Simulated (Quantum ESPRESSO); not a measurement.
SiC (Moissanite 3C): band structure with r2SCAN

**The experiment to reproduce.**

From “Insight into the structural, elastic and electronic properties of a new orthorhombic 6O-SiC polytype”, 2020, pmc:7200658, for a bulk crystal of SiC: band gap 2.4 eV (indirect).

SiC (Moissanite 3C):

```xyz
2
Lattice="0.0000 2.1790 2.1790 2.1790 0.0000 2.1790 2.1790 2.1790 0.0000" Properties=species:S:1:pos:R:3 pbc="T T T"
Si    0.0000    0.0000    0.0000
C     3.2685    3.2685    3.2685
```

```json
{"Program": "Quantum ESPRESSO 7.5", "Task": "band structure", "Functional": "r2SCAN", "Potentials or basis": "SG15 PBE 1.2", "Cutoff": "1197 eV", "Density cutoff": "4789 eV", "k mesh": "8 × 8 × 8", "Occupations": "fermi-dirac, width 0.05 eV", "Spin": "no spin polarisation", "Symmetry": "off", "Mixing beta": "0.5", "Most SCF iterations": "120", "SCF threshold": "1e-08 Ry"}
```

- Pressure: 1.2 GPa
- Band gap on the k mesh: 1.72 eV, indirect (least direct gap 5.08 eV)
- Band gap along the path: 1.72 eV, indirect (least direct gap 5.08 eV)

Levels at the corners of the path, in eV from the valence-band top:
| point | band 2 | band 3 | band 4 | band 5 | band 6 | band 7 |
| --- | --- | --- | --- | --- | --- | --- |
| Γ | 0.00 | 0.00 | 0.00 | 6.59 | 7.81 | 7.81 |
| X | -8.17 | -3.35 | -3.35 | 1.72 | 4.72 | 15.16 |
| W | -7.38 | -5.19 | -4.83 | 5.76 | 10.10 | 10.10 |
| K | -7.63 | -5.74 | -2.73 | 3.53 | 8.36 | 12.75 |
| Γ | 0.00 | 0.00 | 0.00 | 6.59 | 7.81 | 7.81 |
| L | -8.89 | -1.12 | -1.12 | 5.81 | 7.77 | 7.77 |
| U | -7.63 | -5.74 | -2.73 | 3.53 | 8.36 | 12.75 |
| W | -7.38 | -5.19 | -4.83 | 5.76 | 10.10 | 10.10 |
| L | -8.89 | -1.12 | -1.12 | 5.81 | 7.77 | 7.77 |
| K | -7.63 | -5.74 | -2.73 | 3.53 | 8.36 | 12.75 |
| U | -7.63 | -5.74 | -2.73 | 3.53 | 8.36 | 12.75 |
| X | -8.17 | -3.35 | -3.35 | 1.72 | 4.72 | 15.16 |

Run time: 66 s on 4 MPI ranks on Arm Neoverse V2 (shared host), peak memory 0.32 GiB a rank.

Against the measured gap of SiC, 2.4 eV (indirect; quoted in “Insight into the structural, elastic and electronic properties of a new orthorhombic 6O-SiC polytype”, 2020, pmc:7200658), the calculated 1.72 eV is off by -0.68 eV. The value is that of r2SCAN, without temperature or zero-point motion.

Caveat: the potentials were made for another functional, which shifts forces and pressure.
